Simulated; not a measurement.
**ZrO2: field gradients at two levels of theory**

Cell: a Materials Project structure (computed, not necessarily an observed phase), ions relaxed with PBE at fixed cell.

```cif
data_ZrO2
_symmetry_space_group_name_H-M 'P2_1/c'
_symmetry_Int_Tables_number 14
_cell_length_a 5.1540
_cell_length_b 5.2281
_cell_length_c 5.3297
_cell_angle_alpha 90.000
_cell_angle_beta 99.437
_cell_angle_gamma 90.000
loop_
_atom_site_label
_atom_site_type_symbol
_atom_site_symmetry_multiplicity
_atom_site_Wyckoff_symbol
_atom_site_fract_x
_atom_site_fract_y
_atom_site_fract_z
Zr Zr 4 e 0.7234 0.9573 0.7904
O5 O 4 e 0.0690 0.1661 0.8433
O7 O 4 e 0.5514 0.2575 0.0215
```

One atom of each set is listed.

First run. Method: Kohn–Sham DFT, PBE, plane waves and PAW, scalar-relativistic, 420 eV cutoff, Γ-centred 5×5×5 k-points, Fermi–Dirac smearing 0.02 eV.

```
site  V_zz (10²¹ V/m²)     η
  Zr              5.46  0.09
  O5              1.11  0.68
  O7              1.11  0.74
```

Second run. The same atoms and settings, except that the functional is r2SCAN and the cutoff is 500 eV.

(1) What does the second run give?

Answers

(1) 

```csv
site,V_zz,η,change of V_zz
Zr,5.48,0.08,+0.02
O5,1.08,0.73,-0.03
O7,1.14,0.78,+0.03
```

The largest change of V_zz is on O7, from 1.11 to 1.14. In per cent, |V_zz| changes by 0 on Zr, -2 to +3 on O (all sites that start above 0.5).

Without spin–orbit coupling (the program notes it for Zr) the gradients can shift by some per cent, and by up to a factor of two, as the program warns.

Cost: of two timed runs behind this (inputs of 12 atoms), the shorter needed 56 s of wall time and the longer 67 s, on one thread of Arm Neoverse V1. Launch command: `dft run input.yaml --threads 1 --pin off --max-ram 3072MiB --backend cpu --events-out ev --progress --plain --runs-dir out`. The hosts were shared with other jobs. The program was a development build.
